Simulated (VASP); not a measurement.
# GeAs (I4mm) in VASP: further runs

One crystal, GeAs, is run at these levels: PBE, PBEsol; tasks: single point.

Everything below comes from runs of VASP 6.6.1. Logs are shortened: lines on timing, memory, paths and dates and some standing lists are left out, and cuts for length are marked.

## (1) The structure

It takes space group I4mm (No. 107, tetragonal). Conventional cell: a = 3.733 Å, b = 3.733 Å, c = 6.058 Å, α = 90.00°, β = 90.00°, γ = 90.00°. As (site symmetry 4mm) is surrounded by 5 Ge at 2.53 to 2.69 Å. Around Ge (site symmetry 4mm) lie 5 As at 2.53 to 2.69 Å.

Measurements of this composition are mostly on another form, of space group No. 12.

## (2) Single point, PBE

Input file INCAR:

```
SYSTEM = GeAs
ALGO = Fast
EDIFF = 1E-6
ENCUT = 520
GGA = PE
ISIF = 2
ISMEAR = 0
LASPH = .True.
LCHARG = .False.
LREAL = .False.
LWAVE = .False.
NBANDS = 16
NELM = 80
PREC = Accurate
SIGMA = 0.1
```

Input file KPOINTS:

```
k-points
0
Gamma
  10 10 10
  0 0 0
```

Input file POSCAR:

```
GeAs
1.0
   -1.8665950000      1.8665950000      3.0290370000
    1.8665950000     -1.8665950000      3.0290370000
    1.8665950000      1.8665950000     -3.0290370000
As Ge
1 1
Direct
    0.4159460000      0.4159460000      0.0000000000
    0.9980540000      0.9980540000      0.0000000000
```

Potentials or basis: VASP PAW PBE potentials, release 54 (As, Ge_d).

The run is started by

```bash
> cat potpaw_PBE.54/As/POTCAR potpaw_PBE.54/Ge_d/POTCAR > POTCAR
> mpirun -np 1 vasp_std > vasp.out
```

OUTCAR:

```text
SYSTEM = GeAs
   EDIFF = 1E-6
   ENCUT = 520
   GGA = PE
   ISIF = 2
   ISMEAR = 0
   LASPH = .True.
   LREAL = .False.
   NELM = 80
   PREC = Accurate

 ion  position               nearest neighbor table
   1  0.416  0.416  0.000-   2 2.53   2 2.69   2 2.69   2 2.69   2 2.69
   2  0.998  0.998  0.000-   1 2.53   1 2.69   1 2.69   1 2.69   1 2.69

  LATTYP: Found a body centered tetragonal cell.
 ALAT       =     3.7331900000
 C/A-ratio  =     1.6227606953

  Lattice vectors:

 A1 = (  -1.8665950000,   1.8665950000,   3.0290370000)
 A2 = (   1.8665950000,  -1.8665950000,   3.0290370000)
 A3 = (   1.8665950000,   1.8665950000,  -3.0290370000)

Analysis of symmetry for initial positions (statically):
=====================================================================
 Subroutine PRICEL returns:
 Original cell was already a primitive cell.

 Routine SETGRP: Setting up the symmetry group for a
 body centered tetragonal supercell.

 Subroutine GETGRP returns: Found  8 space group operations
 (whereof  8 operations were pure point group operations)
 out of a pool of 16 trial point group operations.

The static configuration has the point symmetry C_4v.

Analysis of symmetry for dynamics (positions and initial velocities):
=====================================================================
 Subroutine PRICEL returns:
 Original cell was already a primitive cell.

 Routine SETGRP: Setting up the symmetry group for a
 body centered tetragonal supercell.

 Subroutine GETGRP returns: Found  8 space group operations
 (whereof  8 operations were pure point group operations)
 out of a pool of 16 trial point group operations.

The dynamic configuration has the point symmetry C_4v.

 Subroutine INISYM returns: Found  8 space group operations
 (whereof  8 operations are pure point group operations),
 and found     1 'primitive' translations

----------------------------------------------------------------------------------------

                                     Primitive cell

  volume of cell :      42.2148

  direct lattice vectors                    reciprocal lattice vectors
    -1.866595000  1.866595000  3.029037000     0.000000000  0.267867427  0.165068964
     1.866595000 -1.866595000  3.029037000     0.267867427  0.000000000  0.165068964
     1.866595000  1.866595000 -3.029037000     0.267867427  0.267867427  0.000000000

  length of vectors
     4.017887372  4.017887372  4.017887372     0.314643801  0.314643801  0.378821748

  position of ions in fractional coordinates (direct lattice)
     0.415946000  0.415946000  0.000000000
     0.998054000  0.998054000  0.000000000

  ion indices of the primitive-cell ions
   primitive index   ion index
                 1           1
                 2           2

----------------------------------------------------------------------------------------

 KPOINTS: k-points

Automatic generation of k-mesh.
 Grid dimensions read from file:
 generate k-points for:   10   10   10

 Generating k-lattice:

  Cartesian coordinates                     Fractional coordinates (reciprocal lattice)
     0.000000000  0.026786743  0.016506896     0.100000000  0.000000000  0.000000000
     0.026786743  0.000000000  0.016506896     0.000000000  0.100000000  0.000000000
     0.026786743  0.026786743  0.000000000     0.000000000  0.000000000  0.100000000

  Length of vectors
     0.031464380  0.031464380  0.037882175

  Shift w.r.t. Gamma in fractional coordinates (k-lattice)
     0.000000000  0.000000000  0.000000000

 Subroutine IBZKPT returns following result:
 ===========================================

 Found    102 irreducible k-points:

 Following reciprocal coordinates:
            Coordinates               Weight
  0.000000  0.000000  0.000000      1.000000
  0.100000  0.000000 -0.000000      8.000000
  0.200000  0.000000 -0.000000      8.000000
  0.300000  0.000000  0.000000      8.000000
  0.400000  0.000000  0.000000      8.000000
  0.500000 -0.000000  0.000000      4.000000
[... 16 lines left out ...]
  0.300000  0.300000  0.000000      8.000000
  0.400000  0.300000  0.000000     16.000000
 [... further k-points ...]
   k-points           NKPTS =    102   k-points in BZ     NKDIM =    102   number of bands    NBANDS=     16
   number of dos      NEDOS =    301   number of ions     NIONS =      2
   total plane-waves  NPLWV =  27000
   dimension x,y,z NGX =    30 NGY =   30 NGZ =   30
   dimension x,y,z NGXF=    60 NGYF=   60 NGZF=   60
   ions per type =               1   1
   NGX,Y,Z   is equivalent  to a cutoff of  12.41, 12.41, 12.41 a.u.
   NGXF,Y,Z  is equivalent  to a cutoff of  24.83, 24.83, 24.83 a.u.
 SYSTEM =  GeAs
   PREC   = accura    normal or accurate (medium, high low for compatibility)
   ISTART =      0    job   : 0-new  1-cont  2-samecut
   ICHARG =      2    charge: 1-file 2-atom 10-const
   ISPIN  =      1    spin polarized calculation?
   LNONCOLLINEAR =      F non collinear calculations
   LSORBIT =      F    spin-orbit coupling
   LASPH  =      T    aspherical Exc in radial PAW
   ENCUT  =  520.0 eV  38.22 Ry    6.18 a.u.   7.47  7.47  7.47*2*pi/ulx,y,z
   NELM   =     80;   NELMIN=  2; NELMDL= -5     # of ELM steps
   EDIFF  = 0.1E-05   stopping-criterion for ELM
   LREAL  =      F    real-space projection
   EDIFFG = 0.1E-04   stopping-criterion for IOM
   NSW    =      0    number of steps for IOM
   IBRION =     -1    ionic relax: 0-MD 1-quasi-New 2-CG
   NFREE  =      0    steps in history (QN), initial steepest desc. (CG)
   ISIF   =      2    stress and relaxation
   ISYM   =      2    0-nonsym 1-usesym 2-fastsym
   POTIM  = 0.5000    time-step for ionic-motion
   TEBEG  =    0.0;   TEEND  =   0.0 temperature during run
   PSTRESS=    0.0 pullay stress
   NELECT =      19.0000    total number of electrons
   NUPDOWN=      -1.0000    fix difference up-down
   EMIN   =  10.00;   EMAX   =-10.00  energy-range for DOS
   EFERMI =   0.00;   METHOD = LEGACY
   ISMEAR =     0;   SIGMA  =   0.10  broadening in eV -4-tet -1-fermi 0-gaus
   EFERMI_NEDOS =   21; number of points for ismear=-14 and -15
   IALGO  =     68    algorithm
   IMIX   =      4    mixing-type and parameters
     AMIX     =   0.40;   BMIX     =  1.00
     AMIX_MAG =   1.60;   BMIX_MAG =  1.00
  volume/ion in A,a.u.               =      21.11       142.44
  Fermi-wavevector in a.u.,A,eV,Ry     =   1.254598  2.370846 21.415775  1.574015
  Thomas-Fermi vector in A             =   2.388395
   LORBIT       =      0    0 simple, 1 ext, 2 COOP (PROOUT), +10 PAW based schemes
   GGA     = PE    functional components
   LHFCALC =     F    Hartree Fock is set to
   AEXX    =    0.0000 exact exchange contribution
   IVDW    =     0    specifies the selected vdW correction
   LEPSILON=     F    determine dielectric tensor
   LRPA    =     F    only Hartree local field effects (RPA)
 non-spin polarized calculation
 RMM-DIIS sequential band-by-band and
 Gauss-broadening in eV      SIGMA  =   0.10
  energy-cutoff  :      520.00
  volume of cell :       42.21
 maximum number of plane-waves:      1159
 NGX is ok and might be reduce to    30
   NGX = 15   NGY = 15   NGZ = 15

 number of electron      18.9999990 magnetization

 Free energy of the ion-electron system (eV)
  ---------------------------------------------------
  ext. energy  EPLUGINS =         0.00000000
  ---------------------------------------------------
  free energy    TOTEN  =        -9.07566990 eV

  energy without entropy =       -9.07070645  energy(sigma->0) =       -9.07318818

 E-fermi :   5.3455     XC(G=0): -10.3043

 val. band max:        5.3355745119   @ k =  -0.1000   0.3000   0.1000
 cond. band min:       5.3516350161   @ k =  -0.4000   0.5000   0.3000
 fundamental gap:      0.0160605042
 Fermi energy:         5.3454921159

 k-point     1 :       0.0000    0.0000    0.0000
  band No.  band energies     occupation
      1     -19.3741      2.00000
      2     -19.3712      2.00000
      3     -19.3699      2.00000
      4     -19.3575      2.00000
      5     -19.3575      2.00000
      6      -8.3760      2.00000
[... 8 lines left out ...]
     15      13.0404      0.00000
     16      14.2651      0.00000

 k-point     2 :       0.1000    0.0000   -0.0000
  band No.  band energies     occupation
      1     -19.3746      2.00000
      2     -19.3708      2.00000
      3     -19.3696      2.00000
      4     -19.3575      2.00000
      5     -19.3571      2.00000
      6      -8.2475      2.00000
[... 8 lines left out ...]
     15      13.1522      0.00000
     16      13.5453      0.00000

 k-point     3 :       0.2000    0.0000   -0.0000
  band No.  band energies     occupation
      1     -19.3760      2.00000
      2     -19.3711      2.00000
      3     -19.3673      2.00000
      4     -19.3575      2.00000
      5     -19.3561      2.00000
      6      -7.8669      2.00000
[... 8 lines left out ...]
     15      12.9075      0.00000
     16      13.3708      0.00000

 k-point     4 :       0.3000    0.0000    0.0000
  band No.  band energies     occupation
      1     -19.3777      2.00000
      2     -19.3718      2.00000
      3     -19.3645      2.00000
      4     -19.3571      2.00000
      5     -19.3548      2.00000
      6      -7.2569      2.00000
[... 8 lines left out ...]
     15      14.1248      0.00000
     16      14.3238      0.00000
[... 324 lines left out ...]
 k-point    22 :      -0.2000    0.2000    0.0000
  band No.  band energies     occupation
      1     -19.3787      2.00000
      2     -19.3677      2.00000
      3     -19.3658      2.00000
      4     -19.3590      2.00000
      5     -19.3557      2.00000
      6      -7.6291      2.00000
[... 8 lines left out ...]
     15      13.4769      0.00000
     16      14.4571      0.00000

 k-point    23 :       0.3000    0.3000    0.0000
  band No.  band energies     occupation
      1     -19.3829      2.00000
      2     -19.3681      2.00000
      3     -19.3613      2.00000
      4     -19.3563      2.00000
      5     -19.3547      2.00000
      6      -5.8341      2.00000
[... 8 lines left out ...]
     15      14.8914      0.00000
     16      16.2779      0.00000

 k-point    24 :       0.4000    0.3000    0.0000
  band No.  band energies     occupation
      1     -19.3851      2.00000
      2     -19.3670      2.00000
      3     -19.3591      2.00000
      4     -19.3578      2.00000
      5     -19.3538      2.00000
      6      -5.3816      2.00000
[... 8 lines left out ...]
     15      15.7724      0.00000
     16      17.2858      0.00000

 [... further k-points ...]

------------------------ aborting loop because EDIFF is reached ----------------------------------------

  FORCE on cell =-STRESS in cart. coord.  units (eV):
  Direction    XX          YY          ZZ          XY          YZ          ZX
  --------------------------------------------------------------------------------------
  -------------------------------------------------------------------------------------
  Total       -0.0072263     -0.0072263     -0.0832300      0.0000000     -0.0000000      0.0000000
  in kB       -0.2742605     -0.2742605     -3.1588245      0.0000000     -0.0000000      0.0000000
  external PRESSURE =      -1.2357818 kB  Pullay stress =       0.0000000 kB

 VOLUME and BASIS-vectors are now :
 -----------------------------------------------------------------------------
  energy-cutoff  :      520.00
  volume of cell :       42.21
      direct lattice vectors                 reciprocal lattice vectors
    -1.866595000  1.866595000  3.029037000     0.000000000  0.267867427  0.165068964
     1.866595000 -1.866595000  3.029037000     0.267867427  0.000000000  0.165068964
     1.866595000  1.866595000 -3.029037000     0.267867427  0.267867427  0.000000000

 POSITION                                       TOTAL-FORCE (eV/Angst)
 -----------------------------------------------------------------------------------
      0.00000      0.00000      2.51983         0.000000      0.000000     -0.010733
      0.00000      0.00000      6.04628        -0.000000     -0.000000      0.010733
 -----------------------------------------------------------------------------------
    total drift:                                0.000001      0.000001     -0.000247

  FREE ENERGIE OF THE ION-ELECTRON SYSTEM (eV)
  ---------------------------------------------------
  free  energy   TOTEN  =        -9.0756698971 eV

  energy  without entropy=       -9.0707064544  energy(sigma->0) =       -9.07318818
```

Run time: 81 s. Hardware: 1 thread of AMD EPYC 7R43 (Zen 3), shared host; peak memory 0.18 GiB.

Results:

* Free energy: -9.0757 eV
* Pressure: -0.1 GPa
* Largest force: 0.011 eV/Å
* Band gap on the k mesh: none (metal or under the smearing width)

Forces in eV/Å, atoms in the order of the input:
```
As   0.000  0.000 -0.011
Ge   0.000  0.000  0.011
```

Stress tensor (GPa, compression positive):
```
-0.03  0.00  0.00
 0.00 -0.03  0.00
 0.00  0.00 -0.32
```

(Continued in part 2 of 2.)
